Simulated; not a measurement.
## BaS: from pressures at one cell to lattice constants

Space group Fm-3m (No. 225). a = 6.388 Å, b = 6.388 Å, c = 6.388 Å, α = 90.00°, β = 90.00°, γ = 90.00°
| atom | site | symmetry | x | y | z |
| --- | --- | --- | --- | --- | --- |
| Ba | 4a | m-3m | 0.0000 | 0.0000 | 0.0000 |
| S | 4b | m-3m | 0.5000 | 0.0000 | 0.0000 |

The runs use the primitive cell with vectors (0.000, 3.194, 3.194), (3.194, 0.000, 3.194), (3.194, 3.194, 0.000) Å, to which the k mesh refers.

The cell is COD entry 9008600, as deposited and not checked against the literature; nothing was relaxed.

Spin–orbit coupling is left out, though it moves levels of the heavy atoms by tenths of an eV or more.

All-electron LAPW, scalar-relativistic.

Sampling and basis: a Γ-centred 8×8×8 k mesh, Fermi–Dirac smearing of 0.02 eV, basis error target 0.25 meV/atom, no spin polarisation.

With PBE, a Birch–Murnaghan fit over five volumes gives V0 = 33.21 Å³/atom, B0 = 41.7 GPa and B0′ = 4.45. At the listed cell (32.58 Å³/atom) the functionals give these pressures:

```csv
functional,P (GPa)
PBE,0.83
LDA,-2.47
PBEsol,-1.15
r²SCAN,0.81
```

Task: Taking the stiffness at this cell, B = B0 + B0′P = 45.4 GPa, to hold for all functionals, estimate each one's zero-pressure volume for this shape.

Result: Murnaghan's form from the cell, V0 = V (1 − B0′P/B)^(−1/B0′), gives LDA 31.03, PBEsol 31.80, r²SCAN 33.19 Å³/atom, against 33.21 for PBE; in length, LDA -2.2 %, PBEsol -1.4 %, r²SCAN 0.0 % from PBE. Each functional's own stiffness differs, by 20 to 30 % at times, and the shifts of volume are uncertain by as much.

Cost: 16 timed runs behind this (inputs of 2 atoms) needed 5.6 to 16 s of wall time each (median 7.8 s), on one thread of Arm Neoverse V1 or Intel Xeon Platinum 8488C (Sapphire Rapids), where recorded. Some hosts were shared with other jobs. The program was a development build.
